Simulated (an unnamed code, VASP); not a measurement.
# AlAu in VASP and in the unnamed code

```xyz
16
Lattice="3.4238 0.0000 0.0000 0.0000 6.4099 0.0000 0.0000 0.0000 26.8538" Properties=species:S:1:pos:R:3 pbc="T T T"
Al    2.5678    2.1070    7.7910
Al    2.5678    5.5376    9.8451
Al    0.8559    1.5495   10.5510
Al    0.8559    4.8118   12.9374
Al    2.5678    2.4424   13.9164
Al    2.5678    5.7047   16.3028
Al    0.8559    1.7166   17.0087
Al    0.8559    5.1472   19.0628
Au    0.8559    0.1767    8.2133
Au    0.8559    3.6557    8.9626
Au    2.5678    3.4552   11.4986
Au    2.5678    0.3909   12.1795
Au    0.8559    0.4534   14.6743
Au    0.8559    3.7990   15.3552
Au    2.5678    3.5985   17.8912
Au    2.5678    0.6676   18.6405
```

Alike in both runs: task single point; functional PBE; k mesh 10 × 6 × 1; occupations gaussian, width 0.1 eV; no spin polarisation.

|  | VASP | unnamed code |
| --- | --- | --- |
| version | VASP 6.6.1 | unnamed code |
| potentials or method | VASP PAW PBE potentials, release 64 (Al, Au) | scalar-relativistic, plane waves, PAW |
| plane-wave cutoff (eV) | 520 | 420 |
| valence electrons in the cell | 112 | 176 |

VASP gave:

```
gap on the k mesh at the Fermi level (eV)  : none
rms of the force components (eV/Å)         : 0.004
work function, face that differs most (eV) : 4.32
```

Task: Estimate the unnamed code's values.

Result: gap on the k mesh at the Fermi level (eV): none; rms of the force components (eV/Å): 0.001; work function, face that differs most (eV): 4.32.

A gap of «none» marks a metal or a gap that the smearing closes. With one functional, cell and mesh, what is left measures potentials, basis and numerics. The two sets of potentials don't hold the same shells in valence. The unnamed code warned: «xc_potential_rough_in_thin_density».

Spin-orbit coupling is left out, which matters for the levels of Au.

Cost of the runs:

|  | VASP | unnamed code |
| --- | --- | --- |
| wall time | not given | 92 s |
| run on | 1 core | 4 threads |
| processor | AMD EPYC 7R43 (Zen 3) | Intel Xeon 6975P-C (Granite Rapids) |
| launch command | `mpirun -np 1 vasp_std > vasp.out` | `dft run input.yaml --threads 4 --pin off --max-ram 7168MiB --backend cpu --events-out ev --progress --plain --runs-dir out` |

Each time is that of a single run on a host shared with other jobs, which can slow it. A time includes anything else that the run computed. The unnamed code was a development build. These times show the scale of the cost.
